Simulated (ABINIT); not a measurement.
Crystal: LaN.

```
CELL_PARAMETERS angstrom
4.45848 0.00000 0.00000
0.00000 4.45848 0.00000
0.00000 0.00000 3.75611
ATOMIC_POSITIONS crystal
La 0.00000 0.50000 0.73851
La 0.50000 0.00000 0.26149
N 0.00000 0.00000 0.00000
N 0.50000 0.50000 0.00000
```

The cell comes from a database or a generator and needn't be the stable form of this composition.

- Program: ABINIT 10.8.3 (patched build)
- Task: relaxation of cell and atoms
- Functional: LDA
- Potentials or basis: JTH PAW LDA v2.0
- Cutoff: 707 eV
- k mesh: 4 × 4 × 5
- Occupations: fermi-dirac, width 0.05 eV
- Spin: no spin polarisation

At the start: pressure -5.9 GPa; volume 18.67 Å³/atom.

Question: How do energy, volume and symmetry change on relaxing?

Answer: Over 11 steps the energy falls by 30.2 meV/atom and the volume is 16.92 Å³/atom (-9.3 %); space group P4/nmm (No. 129, to 0.05 Å).

The path:
```csv
step,energy change (eV),largest force (eV/Å),pressure (GPa),volume (Å³)
1,0.0000,0.1704,-5.93,74.66
2,-0.0422,0.0655,-3.87,73.32
3,-0.0728,0.4649,-0.02,70.93
4,-0.0773,0.4431,0.06,70.71
5,-0.1140,0.0680,0.42,67.74
6,-0.1159,0.0690,-0.06,68.07
7,-0.1187,0.0555,-0.43,68.19
8,-0.1203,0.0246,-0.35,67.96
9,-0.1206,0.0047,-0.09,67.75
10,-0.1206,0.0000,-0.01,67.70
11,-0.1206,0.0000,0.00,67.70
```

Final structure:
```yaml
crystal:
  lattice:
    - [4.36413, 0.00000, 0.00000]
    - [0.00000, 4.36413, 0.00000]
    - [0.00000, 0.00000, 3.55444]
  atoms:
    - { symbol: La, position: [0.00000, 0.50000, 0.71515] }
    - { symbol: La, position: [0.50000, 0.00000, 0.28485] }
    - { symbol: N, position: [0.00000, 0.00000, 0.00000] }
    - { symbol: N, position: [0.50000, 0.50000, 0.00000] }
```

Timing: a run of the LDA cell relaxation behind this (4 atoms in its input) took 3.4 min (wall time) on 4 MPI ranks of Arm Neoverse V2. The command was `mpirun --bind-to none -np 4 abinit run.abi > log 2>&1`. The host was shared, so the time is rough.
